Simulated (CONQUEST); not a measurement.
**ZrSeS under changes of volume**

One of the cells (25.311 Å³/atom); the others are scaled copies at fixed shape and fractional positions:

```
CELL_PARAMETERS angstrom
3.75002 0.00000 0.00000
0.00000 6.23482 0.00000
0.00000 0.00000 6.49523
ATOMIC_POSITIONS crystal
Zr 0.00000 0.01251 0.00000
Zr 0.50000 0.01251 0.50000
Se 0.00000 0.75338 0.33333
Se 0.50000 0.75338 0.83333
S 0.00000 0.23411 0.66667
S 0.50000 0.23411 0.16667
```

The cell comes from a database or a generator and needn't be the stable form of this composition.

| Item | Value |
| --- | --- |
| Program | CONQUEST 1.3 |
| Functional | PBE |
| Potentials or basis | PseudoDojo NC PBE, DZP, grid of 36 × 60 × 64 points |
| k mesh | 7 × 5 × 4 |
| Occupations | fermi-dirac, width 0.05 eV |
| Spin | no spin polarisation |

```csv
volume (Å³/atom),energy over the lowest point (meV/atom),pressure (GPa),gap on the mesh (eV)
23.792,33.64,6.6,0.50
24.298,16.18,4.5,0.53
24.804,5.18,2.6,0.56
25.311,0.01,0.8,0.58
25.817,0.00,-0.8,0.61
26.323,4.98,-2.3,0.63
26.829,?,?,?
```

Problem. What does the run at 26.829 Å³/atom give?

Solution. Energy over the lowest point 14.12 meV/atom; pressure -3.5 GPa; gap on the mesh 0.64 eV.

Worked out: A Birch-Murnaghan fit of order 3 (a polynomial in V^(-2/3)) to the other rows has its minimum at 25.55 Å³/atom with B0 = V·E''(V) = 81 GPa and B' = 3.7 at fixed shape and positions, which overstates the stiffness. It gives 14.26 meV/atom at 26.829 Å³/atom, against the run's 14.12, and -dE/dV = -3.6 GPa, against -3.5. A straight line through the other rows of the gap, of slope 1.29 eV per unit of ln V, extrapolates to 0.66 eV, against the run's 0.64.

Energies are extrapolated to zero smearing.

Caveats: an odd mesh through Γ misses points on the zone boundary, where band edges often lie; this functional lacks dispersion, which binds the layers, so the pressure and a relaxed spacing across them are unreliable; the basis of atomic orbitals isn't converged, which shifts pressures, moduli and gaps; the real-space grid is too coarse here: the forces don't sum to zero and aren't listed, and the energy moves when atoms move against the grid (some runs). Spin-orbit coupling on Se, Zr is left out.

Cost: 7 timed runs behind this (PBE equation of state) needed 73 to 88 s of wall time each (median 80 s), on one thread of Intel Xeon Platinum 8488C (Sapphire Rapids). Launch command: `OMP_NUM_THREADS=1 Conquest`. The hosts were shared with other jobs.
